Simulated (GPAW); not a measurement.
Si2Ni:

```
Ni Si
1.0
     0.00000    2.70300    2.70300
     2.70300    0.00000    2.70300
     2.70300    2.70300    0.00000
Ni Si
1 2
Cartesian
  0.0000 0.0000 0.0000
  4.0545 4.0545 4.0545
  1.3515 1.3515 1.3515
```

- Program: GPAW 26.7.0
- Task: relaxation of cell and atoms
- Functional: revPBE
- Dispersion: D3(BJ)
- Potentials or basis: the program's PAW data sets (release 1.2.1) made for this functional
- Cutoff: 600 eV
- Basis: pw
- k mesh: 9 × 9 × 9
- Occupations: fermi-dirac, width 0.05 eV
- Spin: collinear spin, ferromagnetic start
- Starting moments: [1.0, 0.0, 0.0] μB

At the start: pressure -3.7 GPa; volume 13.17 Å³/atom.

**Question.** How do energy, volume and symmetry change on relaxing?

**Answer.** Over 3 steps the energy falls by 3.5 meV/atom and the volume is 12.84 Å³/atom (-2.5 %); space group Fm-3m (No. 225, to 0.05 Å); moment 0.00 μB per cell.

The path:
| step | energy change (eV) | largest force (eV/Å) | pressure (GPa) | volume (Å³) |
| --- | --- | --- | --- | --- |
| 1 | 0.0000 | 0.0000 | -3.68 | 39.50 |
| 2 | -0.0035 | 0.0000 | -3.05 | 39.33 |
| 3 | -0.0106 | 0.0000 | 0.09 | 38.53 |

Final structure:
```yaml
crystal:
  lattice:
    - [0.00000, 2.68069, 2.68069]
    - [2.68069, 0.00000, 2.68069]
    - [2.68069, 2.68069, 0.00000]
  atoms:
    - { symbol: Ni, position: [0.00000, 0.00000, 0.00000] }
    - { symbol: Si, position: [0.75000, 0.75000, 0.75000] }
    - { symbol: Si, position: [0.25000, 0.25000, 0.25000] }
```

Caveat: each step starts from the last one's moments, so a moment once lost doesn't come back; the stock nickel data set gives pressures a few GPa off other programs; the real-space grid changes only in steps as the cell moves; pairwise dispersion overbinds metals, which lowers pressure and volume.

Timing: the revPBE+D3(BJ) cell relaxation behind this (3 atoms in its input) needed 3 min of wall time on one thread of Arm Neoverse V1. The host was shared with other jobs.
